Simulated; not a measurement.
A film clamped to a substrate in InGa$_{3}$N$_{4}$

Level of theory: DFT PBEsol, scalar-relativistic, plane waves, PAW. Cutoff 420 eV, Γ-centred 12×12×4 k-points, Gaussian smearing of 0.05 eV. No spin polarisation. Energies are free energies at this smearing, counted from the undisturbed cell; pressure is positive in compression.

Reference structure (relaxed at this level; it needn't be the usual structure):

```
In Ga N
1.0
     3.26399    0.00000    0.00000
    -1.63199    2.82670    0.00000
     0.00000    0.00000   10.71344
In Ga N
1 3 4
Direct
  0.00000 0.00000 0.99786
  0.66667 0.33333 0.25936
  0.66667 0.33333 0.73802
  0.00000 0.00000 0.49855
  0.66667 0.33333 0.07984
  0.66667 0.33333 0.55610
  0.00000 0.00000 0.31671
  0.00000 0.00000 0.79536
```

The cell (8 atoms, V0 = 98.85 Å³) is strained by p along both x and y and by q along z, fractional coordinates fixed. τp = (1/V0) ∂E/∂p = (σxx + σyy)(1 + p)(1 + q) and τq = (1/V0) ∂E/∂q = σzz(1 + p)², with tension positive.

| p | q | ΔE (meV/atom) | τp (GPa) | τq (GPa) |
| --- | --- | --- | --- | --- |
| 0.000 | 0.000 | 0.00 | -0.01 | 0.00 |
| -0.050 | 0.000 | 101.08 | -56.72 | -7.29 |
| 0.050 | 0.000 | 73.40 | 35.12 | 5.41 |
| 0.000 | -0.050 | 46.07 | -6.99 | -25.79 |
| 0.000 | 0.050 | 33.98 | 5.57 | 16.35 |

Get the second derivatives of the energy density.

Central differences give A = ∂τp/∂p = 918 GPa (C11 + C22 + 2 C12), C = ∂τq/∂q = 421 GPa (C33) and the cross term B = ∂τq/∂p = 127 GPa (C13 + C23); ∂τp/∂q = 126 GPa must equal B, and any difference shows higher-order terms. Steps this large leave an error of some per cent of A or C in all of these, which can swamp a small B. The ions are clamped.

A film of this crystal grows with z along the normal on a substrate that imposes p. How does its thickness respond, and what does the misfit cost?

Count p and q from the stress-free cell. A free surface needs τq = 0, so q = −(B/C) p = -0.30 p. The energy density left is (A − B²/C) p²/2 = M p², with the biaxial modulus M = 440 GPa; a misfit of 1 % costs 3.39 meV/atom, against 3.54 meV/atom if the thickness were held.

At p = 0.050 the energies along q are 95.6 (q = -0.050), 73.4 (q = 0.000), 125.8 (q = 0.050) meV/atom.

Does the linear rule hold at this misfit?

A parabola through the lowest point and its neighbours has its minimum at q = -0.010, 71.9 meV/atom. With the stress left in the starting cell, τp0 and τq0, linear elasticity gives q = −(τq0 + Bp)/C = -0.015 and E = V0(τp0 p + τq0 q + Ap²/2 + Bpq + Cq²/2)/N = 84.8 meV/atom. The energies differ by more than a tenth, so the quadratic law fails here: the gap holds the anharmonic part, with some error from the wide steps. Cubic terms also shift the vertex of so wide a parabola.

Forces appear on the atoms along this scan, and letting them relax would lower the energy and soften the response. The gap closes along the scan, which can put kinks into the curve.

The misfit is paid for almost entirely in the plane: letting the thickness adjust lowers the cost of a 1 % misfit only from 3.54 to 3.39 meV/atom, because the coupling B is small beside A and C. Compression costs more than equal tension along both directions, 101.08 against 73.40 meV/atom in the plane, since short-range repulsion steepens as the metal–nitrogen bonds shorten, while stretched bonds soften. The quadratic law therefore overestimates the cost of the large tensile misfit.

The thickness response of -0.30 p is weak for a tetrahedral nitride; wurtzite GaN and InN are known to contract appreciably more under biaxial tension. The likely cause is the fixed fractional coordinates, which force bonds to stretch where the sublattices would otherwise shift and bond angles bend. Relaxing the ions would thus probably strengthen the coupling between plane and normal even as it lowers the stiffness. How thick a film can grow before it relaxes doesn't follow from the elastic cost alone, as that also depends on the energy of misfit dislocations.

Run times: 17 of the runs behind this (PBEsol single point; inputs of 8 atoms) took 10 to 21 s of wall time each (median 13 s), on 2 threads of Arm Neoverse V1 or Arm Neoverse V2. Launch command: `dft run input.yaml --threads 2 --pin off --max-ram 5120MiB --backend cpu --events-out ev --progress --plain --runs-dir out`. The hosts were shared with other jobs. The program was a development build.
